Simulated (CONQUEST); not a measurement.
Crystal: ZnSe (Stilleite).

```
Se Zn
1.0
     4.00760    0.00000    0.00000
     0.00000    4.00760    0.00000
     0.00000    0.00000    5.66760
Se Zn
2 2
Direct
  0.00000 0.50000 0.25000
  0.50000 0.00000 0.75000
  0.00000 0.00000 0.00000
  0.50000 0.50000 0.50000
```

```yaml
Program: CONQUEST 1.3
Task: single point
Functional: PBE
Potentials_or_basis: PseudoDojo NC PBE, DZ, grid cutoff 120 Ha
k_mesh: 7 × 7 × 5
Occupations: fermi-dirac, width 0.05 eV
Spin: no spin polarisation
```

On this cell: pressure 6.3 GPa; largest force zero by symmetry; band gap on the k mesh 1.16 eV.

The same run follows on a disturbed copy (atoms moved at random, drawn with an rms of 0.05 Å):

```xyz
4
Lattice="4.0076 0.0000 0.0000 0.0000 4.0076 0.0000 0.0000 0.0000 5.6676" Properties=species:S:1:pos:R:3 pbc="T T T"
Se    2.0023    4.0012    4.2554
Se    4.0061    1.9974    1.4216
Zn    1.9996    2.0027    2.7832
Zn    4.0034    4.0065    5.6170
```

Task: What changes?

Result: The energy moves by +5.4 meV/atom; pressure 6.3 GPa; largest force 0.375 eV/Å; band gap on the k mesh 1.10 eV.

Forces on the atoms (eV/Å):
```
Se  -0.021  0.036 -0.357
Se  -0.021  0.036 -0.357
Zn   0.045 -0.023  0.371
Zn   0.045 -0.023  0.371
```

The forces don't sum to zero, so they hold noise of the program's grid.

Caveats: the atomic basis is small; an odd mesh through Γ misses points on the zone boundary, where band edges often lie; the basis of atomic orbitals isn't converged, which shifts pressures, moduli and gaps; the run breaks the cell's symmetry a little (some runs).

Of two timed runs behind this (PBE single point), the shorter needed 20 s of wall time and the longer 21 s, on one thread of Intel Xeon 6975P-C (Granite Rapids). Launch command: `Conquest`. The hosts were shared with other jobs, which can slow a run.
